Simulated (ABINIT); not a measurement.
A calculation with ABINIT 10.8.3 (patched build) of SnF4 (native input, structure from a POSCAR):

File run.abi:

```
# Pseudopotentials
pp_dirpath "./"
pseudos "Sn.GGA_PBE-JTH.xml, F.GGA_PBE-JTH.xml"

# Structure
structure "poscar:POSCAR"
natom 5

# Plane-wave basis
ecut 625.861884 eV
pawecutdg 45.0
pawovlp 30

# k points
kptopt 1
ngkpt 9 9 9
nshiftk 1
shiftk 0.0 0.0 0.0

# Exchange and correlation
ixc 11

# Bands and occupations
nband 26
occopt 3
tsmear 0.05 eV

# SCF cycle
nstep 100
tolvrs 1.0e-9

# Output
iomode 3
prtwf 0
prtden 0
prteig 0
prtebands 0
enunit 2
```

Contents of POSCAR:

```
SnF4
1.0
   -2.0250000000      2.0250000000      3.9650000000
    2.0250000000     -2.0250000000      3.9650000000
    2.0250000000      2.0250000000     -3.9650000000
Sn F
1 4
Direct
    0.0000000000      0.0000000000      0.0000000000  Sn
    0.0000000000      0.5000000000      0.5000000000  F
    0.5000000000      0.0000000000      0.5000000000  F
    0.7630000000      0.7630000000      0.0000000000  F
    0.2370000000      0.2370000000      0.0000000000  F
```

Potentials or basis: JTH PAW PBE v2.0.

Run with:

```console
$ abinit run.abi > log 2>&1
```

Write the same calculation in another form: ASE script, Cartesian positions.

As run:

Contents of run.py:

```python
import json, os
import numpy as np
from ase.units import GPa
from ase.calculators.abinit import Abinit, AbinitProfile
from ase.io import read

atoms = read('SnF4.xyz')

profile = AbinitProfile(command='abinit', pp_paths=[os.path.abspath('pseudos')])
params = dict(
    pps='pawxml', xc='PBE',
    ecut=625.8619,
    pawecutdg=1224.5124,
    pawovlp=30,
    kptopt=1,
    ngkpt=[9, 9, 9],
    nshiftk=1,
    shiftk=[0.0, 0.0, 0.0],
    ixc=11,
    nband=26,
    occopt=3,
    tsmear=0.05,
    nstep=100,
    tolvrs=1e-09,
    prtwf=0,
    prtden=0,
)

atoms.calc = Abinit(profile=profile, directory='run', **params)
energy = atoms.get_potential_energy()
forces = atoms.get_forces()
stress = atoms.get_stress()
print(f'energy {energy:.6f} eV')
print('forces (eV/A)')
print(np.round(forces, 5))
print('stress (GPa, Voigt, tension positive)', np.round(stress / GPa, 4))
json.dump(dict(energy=energy, forces=forces.tolist(), stress=stress.tolist(), cell=atoms.cell.tolist(), frac=atoms.get_scaled_positions(wrap=False).tolist()), open('results.json', 'w'))
```

SnF4.xyz

```xyz
5
Lattice="-2.0250000000 2.0250000000 3.9650000000 2.0250000000 -2.0250000000 3.9650000000 2.0250000000 2.0250000000 -3.9650000000" Properties=species:S:1:pos:R:3 pbc="T T T"
Sn     0.0000000000      0.0000000000      0.0000000000
F      2.0250000000      0.0000000000      0.0000000000
F      0.0000000000      2.0250000000      0.0000000000
F      0.0000000000      0.0000000000      6.0505900000
F      0.0000000000      0.0000000000      1.8794100000
```

Potentials or basis: JTH PAW PBE v2.0.

Launch:

```console
$ python run.py
```

Both were run:

|  | native input, structure from a POSCAR | ASE script, Cartesian positions |
| --- | --- | --- |
| Pressure | 7.4 GPa | 7.4 GPa |
| Largest force | 0.549 eV/Å | 0.549 eV/Å |
| Band gap on the k mesh | 3.54 eV, indirect (least direct gap 3.78 eV) | 3.54 eV, indirect (least direct gap 3.78 eV) |

Keys that steer only the numerical path or the files written may differ.

Caveat: spin-orbit coupling is left out, which moves the levels of the heavy elements; an odd mesh through Γ misses points on the zone boundary, where band edges often lie; the atomic spheres overlap.

Cost: of two timed runs behind this (PBE single point; inputs of 5 atoms), the shorter needed 3.8 min of wall time and the longer 3.9 min, on one thread of Arm Neoverse V1. The hosts were shared, so the times are rough.
